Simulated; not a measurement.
## Relaxation of TiGa

Level of theory: DFT PBE, scalar-relativistic, plane waves, PAW. Run with 420 eV cutoff, 14×14×10 k-mesh, Gaussian smearing of 0.10 eV, no spin polarisation.

What was changed: uniaxial strain along a, with b, c and atoms relaxed: -2.0 %.

Command:

```bash
dft run input.yaml --threads 1 --pin off --max-ram 1331MiB --backend cpu --events-out ev --progress --plain --runs-dir out
```

Input:

```yaml
crystal:
  lattice:
    - [2.760970989, 0.0, 0.0]
    - [0.0, 2.8314039224, 0.0]
    - [0.0, 0.0, 3.9885650914]
  atoms:
    - { symbol: Ti, position: [0.5, 0.5, 0.5] }
    - { symbol: Ga, position: [0.0, 0.0, 0.0] }
basis:
  ecutwfc: 420
kpoints:
  mp_grid: { grid: [14, 14, 10] }
hamiltonian:
  xc: pbe
scf:
  occupations: { method: gaussian, width: 0.1 }
output:
  forces: true
  stress: true
  eigenvalues: true
relax:
  adjacent_minimum: "off"
  f_tol: 0.008
  max_steps: 40
  cell: { stress_tol: 0.015, fix: [a, angles] }
```

F is the free energy. Steps run on the plane waves of an earlier cell, but the last one, and at times one on the way, on a freshly chosen basis, so a repeated geometry can differ a little in energy. The held parts of the cell keep their stress, so P needn't end at zero.

Steps:

| step | F − F(1) (eV) | largest force component (eV/Å) | V (Å³/atom) | P (GPa) |
| --- | --- | --- | --- | --- |
| 1 | 0.0000 | 0.000 | 15.590 | 1.30 |
| 2 | -0.0001 | 0.000 | 15.630 | 0.99 |
| 3 | -0.0001 | 0.000 | 15.619 | 1.07 |
| 4 | -0.0001 | 0.000 | 15.619 | 1.06 |

Relaxed structure:

```cif
data_structure
_symmetry_space_group_name_H-M 'P 1'
_symmetry_Int_Tables_number 1
_cell_length_a 2.7610
_cell_length_b 2.8280
_cell_length_c 4.0009
_cell_angle_alpha 90.000
_cell_angle_beta 90.000
_cell_angle_gamma 90.000
_cell_volume 31.24
loop_
_atom_site_label
_atom_site_type_symbol
_atom_site_fract_x
_atom_site_fract_y
_atom_site_fract_z
_atom_site_occupancy
Ti1 Ti 0.50000 0.50000 0.50000 1
Ga1 Ga 0.00000 0.00000 0.00000 1
```

Symmetry: Pmmm, No. 47, orthorhombic system. Conventional cell: a = 2.761 Å, b = 2.828 Å, c = 4.001 Å, α = 90.00°, β = 90.00°, γ = 90.00°. Ti (site symmetry mmm) has 4 Ti at 2.76 to 2.83 Å and 8 Ga at 2.81 Å as nearest neighbours. Around Ga (site symmetry mmm) lie 4 Ga at 2.76 to 2.83 Å and 8 Ti at 2.81 Å.

The run converged. The run took roughly 40 core-seconds.